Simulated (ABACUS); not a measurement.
Input of an ABACUS 3.10.1 run:

Contents of INPUT:

```
INPUT_PARAMETERS
suffix              MnNi3
calculation         scf
basis_type          pw
pseudo_dir          ./
symmetry            1
dft_functional      pbesol
ecutwfc             98
pseudo_rcut         7
nspin               2
nbands              46
ks_solver           dav
smearing_method     fd
smearing_sigma      0.00367493
scf_thr             1e-08
scf_nmax            100
mixing_type         broyden
mixing_beta         0.4
cal_force           1
cal_stress          1
out_chg             1
out_pot             2
out_elf             1
```

Contents of STRU:

```
ATOMIC_SPECIES
Ni 58.6934 Ni.upf
Mn 54.9380 Mn.upf

LATTICE_CONSTANT
1.8897261246

LATTICE_VECTORS
3.5930000000 0.0000000000 0.0000000000
0.0000000000 3.5930000000 0.0000000000
0.0000000000 0.0000000000 3.5930000000

ATOMIC_POSITIONS
Direct

Ni
0.0
3
0.5000000000 0.5000000000 0.0000000000 1 1 1 mag 1
0.5000000000 0.0000000000 0.5000000000 1 1 1 mag 1
0.0000000000 0.5000000000 0.5000000000 1 1 1 mag 1

Mn
0.0
1
0.0000000000 0.0000000000 0.0000000000 1 1 1 mag 4
```

KPT

```
K_POINTS
0
Gamma
7 7 7 0 0 0
```

Potentials or basis: PseudoDojo NC SR 0.4.1 PBEsol standard, plane waves.

Launch:

```bash
$ OMP_NUM_THREADS=1 mpirun -np 4 abacus > log
```

Problem. What does it give for the band gap on the k mesh?

Solution. None (metal or under the smearing width).

Problem. What does it give for the net moment?

Solution. 4.88 μB per cell.

Cost: the PBEsol single point behind this (4 atoms in its input) took 72 s of wall time on 4 MPI ranks of AMD EPYC 7R43 (Zen 3). The host was shared with other jobs.
